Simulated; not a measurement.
Does relaxation matter for the field gradients of WS2 with Se replacing S?

Start: a supercell of WS2 (space group P6_3/mmc) built from an entry of the Crystallography Open Database (COD) (the entry's cell lengths or inner coordinates differ somewhat from later room-temperature determinations), with all atoms left at the host's positions.

```
CELL_PARAMETERS angstrom
6.36000 0.00000 0.00000
-4.77000 8.26188 0.00000
0.00000 0.00000 12.50000
ATOMIC_POSITIONS crystal
W 0.16667 0.22222 0.25000
W 0.16667 0.55556 0.25000
W 0.16667 0.88889 0.25000
W 0.66667 0.22222 0.25000
W 0.66667 0.55556 0.25000
W 0.66667 0.88889 0.25000
W 0.33333 0.11111 0.75000
W 0.33333 0.44444 0.75000
W 0.33333 0.77778 0.75000
W 0.83333 0.11111 0.75000
W 0.83333 0.44444 0.75000
W 0.83333 0.77778 0.75000
Se 0.16667 0.22222 0.62500
S 0.16667 0.55556 0.62500
S 0.16667 0.88889 0.62500
S 0.66667 0.22222 0.62500
S 0.66667 0.55556 0.62500
S 0.66667 0.88889 0.62500
S 0.33333 0.11111 0.12500
S 0.33333 0.44444 0.12500
S 0.33333 0.77778 0.12500
S 0.83333 0.11111 0.12500
S 0.83333 0.44444 0.12500
S 0.83333 0.77778 0.12500
S 0.16667 0.22222 0.87500
S 0.16667 0.55556 0.87500
S 0.16667 0.88889 0.87500
S 0.66667 0.22222 0.87500
S 0.66667 0.55556 0.87500
S 0.66667 0.88889 0.87500
S 0.33333 0.11111 0.37500
S 0.33333 0.44444 0.37500
S 0.33333 0.77778 0.37500
S 0.83333 0.11111 0.37500
S 0.83333 0.44444 0.37500
S 0.83333 0.77778 0.37500
```

Sites (sets of like atoms) are named by element and the number of their first atom in this list.

Computed with an electronic-structure code: DFT, PBE, plane waves and PAW, scalar-relativistic, 420 eV cutoff, Γ-centred 4×3×2 k-points, Fermi–Dirac smearing 0.01 eV.

The largest force at the start is 3.4 eV/Å. Relaxing the ions at fixed cell moves them by 0.157 Å at most (atom 13, Se) and 0.032 Å rms.

| site | atom | moved (Å) | first shell before | first shell after | V_zz before (10²¹ V/m²) | η before |
| --- | --- | --- | --- | --- | --- | --- |
| W7 | 7 | 0.021 | 5 S at 2.41 Å, 1 Se at 2.41 Å | 5 S at 2.41 Å, 1 Se at 2.54 Å | -19.22 | 0.06 |
| W8 | 8 | 0.021 | 1 Se at 2.41 Å, 5 S at 2.41 Å | 5 S at 2.41 Å, 1 Se at 2.54 Å | -19.18 | 0.06 |
| W9 | 9 | 0.028 | 6 S at 2.41 Å | 6 S at 2.41 Å | -17.91 | 0.01 |
| W10 | 10 | 0.021 | 5 S at 2.41 Å, 1 Se at 2.41 Å | 5 S at 2.41 Å, 1 Se at 2.54 Å | -19.23 | 0.06 |
| W12 | 12 | 0.024 | 6 S at 2.41 Å | 6 S at 2.41–2.42 Å | -17.84 | 0.00 |
| Se | 13 | 0.157 | 3 W at 2.41 Å | 3 W at 2.54 Å | -11.83 | 0.00 |
| S16 | 16 | 0.012 | 3 W at 2.41 Å | 3 W at 2.41–2.42 Å | -4.86 | 0.12 |
| S25 | 25 | 0.002 | 3 W at 2.41 Å | 3 W at 2.41 Å | -4.65 | 0.00 |
| S27 | 27 | 0.032 | 3 W at 2.41 Å | 3 W at 2.41 Å | -4.66 | 0.06 |
| S28 | 28 | 0.026 | 3 W at 2.41 Å | 3 W at 2.41–2.42 Å | -4.57 | 0.08 |

**Question.** What are V_zz and η after the relaxation?

**Answer.** 

```
site  atom  V_zz after  η after  change of V_zz
  W7     7      -17.13     0.09           +2.09
  W8     8      -17.02     0.09           +2.16
  W9     9      -17.62     0.04           +0.29
 W10    10      -17.10     0.09           +2.13
 W12    12      -17.44     0.07           +0.40
  Se    13       -5.70     0.00           +6.13
 S16    16       -4.71     0.08           +0.15
 S25    25       -4.61     0.01           +0.04
 S27    27       -4.43     0.05           +0.23
 S28    28       -4.40     0.10           +0.17
```

The largest change of V_zz is on Se, from -11.83 to -5.70. In per cent, |V_zz| changes by -11 to -2 on W, -52 on Se, -5 to -1 on S (all sites that start above 0.5). On W10, W7, W8, S28 V_xx and V_yy change places (or their axes turn by over 50°), so the two values of η hide a larger change. The table leaves out 20 of the 30 sites, with |V_zz| up to 17.94; their tensors move by 0.62 at most along any direction. The statements above cover all sites. The host's own positions weren't relaxed first, so part of the change far from the defect can be the host's relaxation.

The defect repeats with the cell of 36 atoms, so it feels its images: sites between two images don't show the values beside a lone defect, and zeros or small values of η there can come from the images' arrangement. S and W carry a gradient in the pure host already, so the values there aren't the defect's effect alone. The shape of the repeated cell lowers the symmetry of the defect's site from 3m to 1, so η and the spread among like neighbours partly reflect the cell. Without spin–orbit coupling the gradients at and beside W can be off by some per cent, at some sites by more.
Before: The neighbours have not yet relaxed around the defect (largest force 3.4 eV/Å), so the values at and beside it are those of a strained start, not of the defect in a real crystal.

Time and hardware: of two timed runs behind this (inputs of 36 atoms), the shorter needed 94 s of wall time and the longer 4.9 min, on 4 threads of Arm Neoverse V1. Launch command: `dft run input.yaml --threads 4 --pin off --max-ram 8192MiB --backend cpu --events-out ev --progress --plain --runs-dir out`. The machines were shared with other jobs. The program was a development build.
